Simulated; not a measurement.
# LDA, PBE, PBEsol and r²SCAN on HfOs

```yaml
crystal:
  lattice:
    - [3.24347, 0.00000, 0.00000]
    - [0.00000, 3.24347, 0.00000]
    - [0.00000, 0.00000, 3.24347]
  atoms:
    - { symbol: Hf, position: [0.00000, 0.00000, 0.00000] }
    - { symbol: Os, position: [0.50000, 0.50000, 0.50000] }
```

Atom numbers follow the list: Hf1, Os2.

Conventional cell: a = 3.243 Å, b = 3.243 Å, c = 3.243 Å, α = 90.00°, β = 90.00°, γ = 90.00°. Around Hf (atom 1) lie 8 Os at 2.81 Å. Os (atom 2) has 8 Hf at 2.81 Å as nearest neighbours.

Structure from Materials Project entry mp-11452 (possibly hypothetical), not relaxed further.

No spin–orbit coupling, which matters for the heavy atoms here.

One fixed cell is solved with several functionals by all-electron LAPW, scalar-relativistically. A positive pressure means that the functional wants a larger cell.

The runs use a Γ-centred 10×10×10 k mesh, Fermi–Dirac smearing of 0.08 eV, basis error target 0.25 meV/atom, no spin polarisation.

```tsv
setting	P (GPa)	lowest level at Γ above −25 eV, from the valence-band top or, without a gap, the Fermi level (eV)
PBE	3.37	-11.75
LDA	-9.65	-11.79
PBEsol	?	-11.70
r²SCAN	0.01	?
```

Task: Fill in "lowest level at Γ above −25 eV, from the valence-band top or, without a gap, the Fermi level (eV)" for the row "r²SCAN".

Result: -12.09.

Task: What belongs in the row "PBEsol", column "P (GPa)"?

Result: -4.40.

Timing: 4 timed runs behind this (inputs of 2 atoms) took 46 to 60 s of wall time each, on one thread (processor not recorded). The program was a development build.
